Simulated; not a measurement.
# SnP: response to strain

SnP is deformed so: equal xx and yy strain of +2 %. What stress and forces result, by LAPW, PAW and all-electron datasets made for the crystal?

Computed with an electronic-structure code (DFT PBEsol, scalar-relativistic, unless a step's input says otherwise).

## Step 1: The system as given

The structure is tetragonal, space group I4mm (No. 107). Conventional cell: a = 3.831 Å, b = 3.831 Å, c = 5.963 Å, α = 90.00°, β = 90.00°, γ = 90.00°. Around Sn (site symmetry 4mm) lie 5 P at 2.55 to 2.74 Å. P (site symmetry 4mm) is surrounded by 5 Sn at 2.55 to 2.74 Å.

As a file:

```cif
data_structure
_symmetry_space_group_name_H-M 'P 1'
_symmetry_Int_Tables_number 1
_cell_length_a 4.0284
_cell_length_b 4.0284
_cell_length_c 4.0284
_cell_angle_alpha 123.216
_cell_angle_beta 123.216
_cell_angle_gamma 84.515
_cell_volume 43.76
loop_
_atom_site_label
_atom_site_type_symbol
_atom_site_fract_x
_atom_site_fract_y
_atom_site_fract_z
_atom_site_occupancy
Sn1 Sn 0.00000 0.00000 0.00000 1
P1 P 0.42800 0.42800 0.00000 1
```

Atoms are numbered in the order of the input: Sn1, P2.

## Step 2: After the deformation

Space group I4mm before, I4mm after.

## Step 3: LAPW, all electrons

Input file input.yaml:

```yaml
crystal:
  lattice:
    - [-1.95381, 1.95381, 2.9815]
    - [1.95381, -1.95381, 2.9815]
    - [1.95381, 1.95381, -2.9815]
  atoms:
    - { symbol: Sn, position: [0.0, 0.0, 0.0] }
    - { symbol: P, position: [0.428, 0.428, 0.0] }
kpoints:
  mp_grid: { grid: [13, 13, 13] }
  band_path:
    path:
      - [0.0, 0.0, 0.0]
      - [0.0, 0.0, 0.5]
      - [0.25, 0.25, 0.25]
      - [0.0, 0.5, 0.0]
      - [0.0, 0.0, 0.0]
      - [0.5, 0.5, -0.5]
      - [0.3573581545, 0.6426418455, -0.3573581545]
      - [-0.3573581545, 0.3573581545, 0.3573581545]
      - [0.0, 0.0, 0.0]
    npoints: 5
scf:
  occupations: { method: fermi_dirac, width: 0.05 }
hamiltonian:
  xc: pbesol
  pseudopotentials: { kind: all_electron, lapw: { basis_error: 0.0005 } }
output:
  forces: true
  stress: true
  eigenvalues: true
```

On the command line:

```sh
$ dft run input.yaml --threads 1 --pin off --max-ram 3072MiB --backend cpu --events-out ev --progress --plain --runs-dir out
```

The program printed:

```text
LAPW: plane waves up to 8.281 Å⁻¹, error target 5.0e-4 eV per atom; small_component_spin mean_spin; P in spheres of 1.119 Å, 13 of its electrons in bands, Dirac shells []; Sn in spheres of 1.433 Å, 22 of its electrons in bands, Dirac shells []
Engine: dft
Pseudopotentials: kind: all_electron
Pseudopotential: Sn, LAPW, valence charge 22, Koelling and Harmon's equation, gaussian nucleus
Pseudopotential: P, LAPW, valence charge 13, Koelling and Harmon's equation, gaussian nucleus
Functional definition: PBEsol
  exchange = pbesol_x
  correlation = pbesol_c
Crystal: 2 atoms, lattice volume = 45.526 Å³
Basis set: ecut = 261.2773208696813 eV, 443 PW (Γ), exchange–correlation at level 2
Bands: 22, of which v1, the nominal top of the filled ones, is band 18 counted from 1 (17 counted from 0)
Symmetry: 8 space group operations
Space group: I4mm (ITA 107), of the structure as read, at distance tolerance 3.6e-5 Å
k-points: 196 of 2197 (time reversal used)
Non-local potential: Sn, projectors of the file, none
Non-local potential: P, projectors of the file, none
Initial density: superposition of atomic densities (chi_scale 0.1, normalization cell, long waves kept (reshape's long-wave potential 0.00 eV rms))
Initial wavefunctions: plane waves of lowest kinetic energy (no species holds an atomic orbital)
Functional: x = pbesol(κ = 0.804, μ = 0.12345679012345678), c = pbesol(β = 0.046)
iter 1 solved again at ethr=1.64e-3 eV; its pass at ethr=1.00e-1 eV (dr2=5.75e-1 eV) is discarded
SCF iter   1: F=—  HF=-177308.635571 eV  |F-HF|=—  |Δ(HF+E_count)|=         —  Δρ=2.68e-2  dr2=5.77e-1  ethr=1.64e-3  ⟨swp⟩=2.0  Hψ=28442  notcnv=0
preconditioner: auto → Kerker (q_TF=auto, 2.611 Å⁻¹)  [metal: Δε(μ)=0.085 eV  Ē_g=17.759 eV  σ=0.050 eV  W_gap=0.39  n_scr=14 (ndim 8)  ℏωp=24.0 eV  f_vac=0.000  D(μ)=0.51/eV (n_scr^D=0)]
SCF iter   2: F=—  HF=-177308.489866 eV  |F-HF|=—  |Δ(HF+E_count)|=   1.46e-1  Δρ=1.57e-2  dr2=1.81e-1  ethr=1.64e-3  ⟨swp⟩=2.0  Hψ=12544  notcnv=0
SCF iter   3: F=—  HF=-177308.451641 eV  |F-HF|=—  |Δ(HF+E_count)|=   3.82e-2  Δρ=6.58e-3  dr2=3.24e-2  ethr=5.19e-4  ⟨swp⟩=2.0  Hψ=12544  notcnv=0
iter 4 solved again at ethr=3.21e-6 eV; its pass at ethr=9.26e-5 eV (dr2=1.12e-3 eV) is discarded
SCF iter   4: F=—  HF=-177308.448248 eV  |F-HF|=—  |Δ(HF+E_count)|=         —  Δρ=1.47e-3  dr2=1.12e-3  ethr=3.21e-6  ⟨swp⟩=2.0  Hψ=21291  notcnv=0
the basis was enlarged: its passes take 169.6 KiB over the memory plan, 1 of 1 planned eigensolver slots
SCF iter   5: F=—  HF=-177308.446700 eV  |F-HF|=—  |Δ(HF+E_count)|=   1.55e-3  Δρ=5.46e-4  dr2=1.31e-4  ethr=3.19e-6  ⟨swp⟩=2.0  Hψ=11690  notcnv=0
SCF iter   6: F=—  HF=-177308.446773 eV  |F-HF|=—  |Δ(HF+E_count)|=   7.27e-5  Δρ=2.10e-4  dr2=2.41e-5  ethr=3.75e-7  ⟨swp⟩=2.5  Hψ=11829  notcnv=0
SCF iter   7: F=—  HF=-177308.446788 eV  |F-HF|=—  |Δ(HF+E_count)|=   1.51e-5  Δρ=4.69e-5  dr2=1.73e-6  ethr=6.89e-8  ⟨swp⟩=3.0  Hψ=12438  notcnv=0
SCF iter   8: F=—  HF=-177308.446789 eV  |F-HF|=—  |Δ(HF+E_count)|=   3.24e-7  Δρ=1.77e-5  dr2=2.53e-7  ethr=4.93e-9  ⟨swp⟩=2.7  Hψ=11898  notcnv=0
SCF iter   9: F=-177308.446788 eV  HF=-177308.446788 eV  |F-HF|=1.91e-8  |Δ(HF+E_count)|=   4.69e-8  Δρ=5.34e-6  dr2=1.81e-8  ethr=7.22e-10  ⟨swp⟩=2.0  Hψ=11690  notcnv=0
SCF 1 converged in 9 iterations: F = -177308.446788 eV  dr2 = 1.81e-8
NSCF: frozen V_eff on 41 k-points
SCF converged after 9 iterations
Free energy (F): -177308.446788 eV
Harris-Foulkes:  -177308.446788 eV  (|F-HF|=1.91e-8)
Internal energy: -177308.442667 eV  (E = F + TS)
E sigma→0 (E₀):  -177308.444728 eV
Entropy (-TS):   -0.004121 eV (-2.061 meV/atom)
Fermi energy:    11.468633 eV
--- Per-component energies (eV) ---
  E_band       = -1677.066949
  E_kinetic    = 186013.143083
  E_xc         = -5037.263756
  E_electrostatic = -358284.321994  (all electrons and nuclei)
  E_smearing   = -0.004121  (= −TS)
  E_closure    = 0.000000  (closes the sum)
  E_atoms      = -177298.401755  (free atoms, spherical and without spin; not in F)
  Σ components = -177308.446788   (vs F -177308.446788, Δ=0.00e0)
  Basis errors (estimates in eV, not in F): energy 2.2e-4 per atom: plane waves 2.0e-4 (1.1e-4 summed), levels above the bands 7.4e-60, relativity 3.4e-9, radial functions 2.1e-5, core shells 2.1e-8; eigenvalues (radial functions only) 5.4e-7; not estimated: angular momenta, meshes, grids; target (lapw.basis_error) 5.0e-4; muffin-tin radii P 1.119 Å, Sn 1.433 Å
--- Forces (eV/Å), atoms counted from 1 ---
  atom   1  Sn    -0.00000000    -0.00000000    -0.43775840
  atom   2  P      0.00000000    -0.00000000     0.43774926
  max |Σ_I F_I| component: 9.14e-6 eV/Å
--- Stress (GPa, compression-positive) ---
       -5.101907       0.000000      -0.000000
        0.000000      -5.101907      -0.000000
       -0.000000      -0.000000       1.749228
  P = ⅓ Tr σ = -2.8182 GPa (-28.182 kbar)
--- Band table (eV; the first three rows and the last of 196) ---
  k-point 0: bands = ["-156.5603", "-117.7310", "-107.3148", "-107.3148", "-107.2933", "-73.5718", "-73.5718", "-73.5563", "-9.9221", "-9.9116", "-9.9052", "-9.8911", "-9.8911", "-1.3554", "9.4045", "10.2242", "10.2242", "10.3773", "15.9540", "15.9633", "15.9633", "16.9214"]
  k-point 1: bands = ["-156.5603", "-117.7310", "-107.3148", "-107.3148", "-107.2933", "-73.5718", "-73.5718", "-73.5563", "-9.9214", "-9.9087", "-9.9069", "-9.8921", "-9.8894", "-1.2532", "8.4711", "10.0340", "10.1868", "11.3350", "15.4306", "15.6573", "16.2100", "17.2078"]
  k-point 2: bands = ["-156.5603", "-117.7310", "-107.3148", "-107.3148", "-107.2933", "-73.5718", "-73.5718", "-73.5563", "-9.9216", "-9.9102", "-9.9010", "-9.8947", "-9.8846", "-0.9490", "7.4338", "9.5660", "9.7078", "12.6023", "14.3469", "15.0730", "16.1308", "17.6608"]
  k-point 195: bands = ["-156.5603", "-117.7310", "-107.3148", "-107.3148", "-107.2933", "-73.5718", "-73.5718", "-73.5564", "-9.9585", "-9.9215", "-9.8951", "-9.8593", "-9.8585", "1.1922", "4.3970", "7.4152", "8.4760", "9.0664", "14.5220", "18.6855", "18.9817", "19.3604"]
```

Wall time 51 s (1 thread of Intel Xeon 6975P-C (Granite Rapids), shared host); peak memory 0.57 GiB.

In short: pressure -2.82 GPa; no gap; largest force 0.438 eV/Å.

## Step 4: PAW on the default files

Input file input.yaml:

```yaml
crystal:
  lattice:
    - [-1.95381, 1.95381, 2.9815]
    - [1.95381, -1.95381, 2.9815]
    - [1.95381, 1.95381, -2.9815]
  atoms:
    - { symbol: Sn, position: [0.0, 0.0, 0.0] }
    - { symbol: P, position: [0.428, 0.428, 0.0] }
kpoints:
  mp_grid: { grid: [13, 13, 13] }
scf:
  occupations: { method: fermi_dirac, width: 0.05 }
hamiltonian:
  xc: pbesol
  pseudopotentials: { kind: paw }
output:
  forces: true
  stress: true
  eigenvalues: true
  efg: { contact_densities: true }
```

On the command line:

```sh
$ dft run input.yaml --threads 1 --pin off --max-ram 3072MiB --backend cpu --events-out ev --progress --plain --runs-dir out
```

The program printed:

```text
Sn: output.efg is read without spin–orbit coupling, which moves field gradients at and beside such atoms by some per cent and up to a factor of two; PAW files take it under magnetization.noncollinear and magnetization.spin_orbit
[... 1 set-up line as earlier in the session ...]
Pseudopotentials: kind: paw
Pseudopotential: Sn, paw, valence charge 14, recommended cutoff 420 eV (normal)
Pseudopotential: P, paw, valence charge 5, recommended cutoff 420 eV (normal)
[... 3 set-up lines as earlier in the session ...]
Crystal: 2 atoms, lattice volume = 45.526 Å³
Basis set: ecut = 420 eV, 901 PW (Γ), exchange–correlation on 60×60×60 points (8 copies of the dense FFT grid, shifted against one another)
Bands: 14, of which v1, the nominal top of the filled ones, is band 10 counted from 1 (9 counted from 0)
[... 2 set-up lines as earlier in the session ...]
k-points: 196 of 2197 (time reversal used)
Non-local potential: Sn, projectors of the file, l = 0: 2, l = 1: 2, l = 2: 2, l = 3: 2
Non-local potential: P, projectors of the file, l = 0: 2, l = 1: 2, l = 2: 2
PAW form: soft (Blöchl's): semilocal exchange-correlation on the pseudo side does not see the compensation charge
PAW frozen core: Sn, regenerated for the run's functional, and the local potential with it (the file was generated under x = pbe(κ = 0.804, μ = 0.2195149727645171), c = pbe(β = 0.06672455060314922))
PAW frozen core: P, regenerated for the run's functional, and the local potential with it (the file was generated under x = pbe(κ = 0.804, μ = 0.2195149727645171), c = pbe(β = 0.06672455060314922))
PAW one-centre angular grid: Sn, 590 points (default); XC on 64 Gauss nodes
PAW one-centre angular grid: P, 110 points (default); XC on 64 Gauss nodes
Initial density: superposition of atomic densities (neutral atoms: chi_scale 0, normalization atom), corrected by the library's trained network
Initial wavefunctions: pseudopotential atomic-orbital guess
[... 1 set-up line as earlier in the session ...]
SCF iter   1: F=—  HF=-6689.896958 eV  |F-HF|=—  |Δ(HF+E_count)|=         —  Δρ=4.59e-3  dr2=1.68e-2  ethr=1.77e-3  ⟨swp⟩=6.3  Hψ=17561  notcnv=0
preconditioner: auto → Kerker (q_TF=auto, 2.359 Å⁻¹)  [metal: Δε(μ)=0.058 eV  Ē_g=18.159 eV  σ=0.050 eV  W_gap=0.26  n_scr=14 (ndim 8)  ℏωp=24.0 eV  f_vac=0.000  D(μ)=0.46/eV (n_scr^D=0)]
SCF iter   2: F=—  HF=-6689.891867 eV  |F-HF|=—  |Δ(HF+E_count)|=   5.09e-3  Δρ=2.56e-3  dr2=4.84e-3  ethr=8.86e-5  ⟨swp⟩=2.0  Hψ=4866  notcnv=0  defer=1
SCF iter   3: F=—  HF=-6689.890486 eV  |F-HF|=—  |Δ(HF+E_count)|=   1.38e-3  Δρ=7.48e-4  dr2=1.52e-4  ethr=2.55e-5  ⟨swp⟩=3.0  Hψ=4776  notcnv=0  defer=1
SCF iter   4: F=—  HF=-6689.890411 eV  |F-HF|=—  |Δ(HF+E_count)|=   7.46e-5  Δρ=3.20e-4  dr2=3.41e-5  ethr=7.99e-7  ⟨swp⟩=2.1  Hψ=4404  notcnv=0  defer=1
SCF iter   5: F=—  HF=-6689.890418 eV  |F-HF|=—  |Δ(HF+E_count)|=   6.48e-6  Δρ=1.05e-4  dr2=4.65e-6  ethr=1.79e-7  ⟨swp⟩=2.0  Hψ=4342  notcnv=0  defer=1
SCF iter   6: F=—  HF=-6689.890417 eV  |F-HF|=—  |Δ(HF+E_count)|=   1.22e-6  Δρ=2.38e-5  dr2=3.30e-7  ethr=2.45e-8  ⟨swp⟩=2.1  Hψ=4499  notcnv=0  defer=1
SCF iter   7: F=-6689.890416 eV  HF=-6689.890416 eV  |F-HF|=2.58e-9  |Δ(HF+E_count)|=   1.78e-8  Δρ=3.44e-6  dr2=6.17e-9  ethr=5.26e-10  ⟨swp⟩=6.9  Hψ=13768  notcnv=0
SCF 1 converged in 7 iterations: F = -6689.890416 eV  dr2 = 6.17e-9
SCF converged after 7 iterations
Free energy (F): -6689.890416 eV
Harris-Foulkes:  -6689.890416 eV  (|F-HF|=2.58e-9)
Internal energy: -6689.886296 eV  (E = F + TS)
E sigma→0 (E₀):  -6689.888356 eV
Entropy (-TS):   -0.004120 eV (-2.060 meV/atom)
Fermi energy:    9.277672 eV
--- Per-component energies (eV) ---
  E_band       = -84.863275
  E_kinetic    = 255.730781
  E_local      = -1009.561750  (includes V_loc(G=0)·N_el)
  E_nonlocal   = 3.731758
  E_hartree    = 592.705818
  E_xc         = -439.571261
  E_vxc        = -156.802558  (∫ρ·V_xc dr)
  E_paw        = -4619.904974  (= ΣΔE_a)
  E_vpaw       = -363.376078  (= ΣTr[D̂ρ^β])
  E_aug_tail   = 0.000003  (compensation charges beyond the density's cutoff)
  E_ewald      = -1473.347608
  E_core_change = 0.330936  (= ΣΔE_core)
  E_smearing   = -0.004120  (= −TS)
  E_closure    = -0.000000  (closes the sum)
  Σ components = -6689.890416   (vs F -6689.890416, Δ=0.00e0)
--- Forces (eV/Å), atoms counted from 1 ---
  atom   1  Sn    -0.00000000     0.00000000    -0.43967443
  atom   2  P      0.00000000     0.00000000     0.43966808
  max |Σ_I F_I| component: 6.35e-6 eV/Å
--- Stress (GPa, compression-positive) ---
       -5.109362       0.000000      -0.000000
        0.000000      -5.109362       0.000000
       -0.000000      -0.000000       1.759924
  P = ⅓ Tr σ = -2.8196 GPa (-28.196 kbar)
--- PAW observables at the nuclei: V_zz in 10²¹ V/m², potentials from the cell's mean, atoms counted from 1 ---
  atom   1  Sn V_zz =    -8.467729   η = 0.0000   by run symmetry: allowed
            electrostatic potential = -8172.240971 V   contact ρ = 1234612.146001 e/Å³
  atom   2  P  V_zz =    -2.419983   η = 0.0000   by run symmetry: allowed
            electrostatic potential = -1496.624462 V   contact ρ = 15968.025074 e/Å³
--- Band table (eV; the first three rows and the last of 196) ---
  k-point 0: bands = ["-12.1113", "-12.1034", "-12.0967", "-12.0812", "-12.0812", "-3.5461", "7.2146", "8.0335", "8.0335", "8.1866", "13.7629", "13.7712", "13.7712", "14.7303"]
  k-point 1: bands = ["-12.1107", "-12.1006", "-12.0984", "-12.0821", "-12.0794", "-3.4440", "6.2808", "7.8433", "7.9961", "9.1446", "13.2392", "13.4653", "14.0185", "15.0170"]
  k-point 2: bands = ["-12.1113", "-12.1011", "-12.0928", "-12.0847", "-12.0747", "-3.1398", "5.2433", "7.3751", "7.5170", "10.4116", "12.1559", "12.8813", "13.9399", "15.4708"]
  k-point 195: bands = ["-12.1477", "-12.1134", "-12.0866", "-12.0493", "-12.0485", "-0.9986", "2.2046", "5.2247", "6.2849", "6.8758", "12.3308", "16.4945", "16.7907", "17.1706"]
```

It took 8.1 s on 1 thread of Intel Xeon 6975P-C (Granite Rapids), shared host; peak memory 0.53 GiB.

Read from it: pressure -2.82 GPa; no gap; largest force 0.440 eV/Å; Vzz Sn1 -8.47 (η = 0.00), P2 -2.42 (η = 0.00) (10²¹ V/m²).

[end of part 1 of 2]
